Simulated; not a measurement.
TaSb2:

```xyz
6
Lattice="5.1377 -1.8489 0.0000 5.1377 1.8489 0.0000 -4.2457 0.0000 7.1993" Properties=species:S:1:pos:R:3 pbc="T T T"
Ta    0.7507    0.0000    1.3606
Ta    5.2790    0.0000    5.8387
Sb    2.3404    0.0000    6.4052
Sb    3.6892    0.0000    0.7942
Sb    6.7787    0.0000    3.3455
Sb   -0.7490    0.0000    3.8538
```

The cell is a database's computed one.

| Quantity | Value |
| --- | --- |
| Program | unnamed code |
| Task | single point |
| Functional | PBE |
| Potentials or basis | built-in PAW |
| Cutoff | 420 eV (not typed: the program's choice for these potentials) |
| k mesh | 8 × 8 × 4 |
| Occupations | fermi-dirac, width 0.05 eV |
| Spin | no spin polarisation |

On this cell: pressure 1.3 GPa; largest force 0.165 eV/Å; band gap on the k mesh none (metal or under the smearing width).

The same run follows on a disturbed copy (atoms moved at random, drawn with an rms of 0.05 Å):

```
Ta Sb
1.0
     5.13767   -1.84888    0.00000
     5.13767    1.84888    0.00000
    -4.24569    0.00000    7.19933
Ta Sb
2 4
Direct
  0.15508 0.14500 0.19285
  0.85137 0.84233 0.80724
  0.60027 0.58715 0.88823
  0.39571 0.41126 0.10422
  0.83239 0.85944 0.45765
  0.15400 0.14847 0.53448
```

Q: What does the disturbed cell give?

A: The energy (extrapolated to zero smearing) moves by +16.6 meV/atom; pressure 2.2 GPa; largest force 1.154 eV/Å; band gap on the k mesh none (metal or under the smearing width).

Forces on the atoms (eV/Å):
```
Ta   0.222  0.457 -1.036
Ta   0.173  0.191  0.243
Sb   0.115  0.087 -0.085
Sb  -0.475 -0.335  0.392
Sb   0.761 -0.482  0.577
Sb  -0.797  0.082 -0.092
```

Stress tensor (GPa, compression positive):
```
 2.18 -0.30  0.22
-0.30  1.62 -0.58
 0.22 -0.58  2.84
```

Of two timed runs behind this (PBE single point; inputs of 6 atoms), the shorter took 14 s of wall time and the longer 36 s, on 2 threads of Arm Neoverse V1. Launch command: `dft run input.yaml --threads 2 --pin off --max-ram 5120MiB --backend cpu --events-out ev --progress --plain --runs-dir out`. The hosts were shared, and the program was a development build.
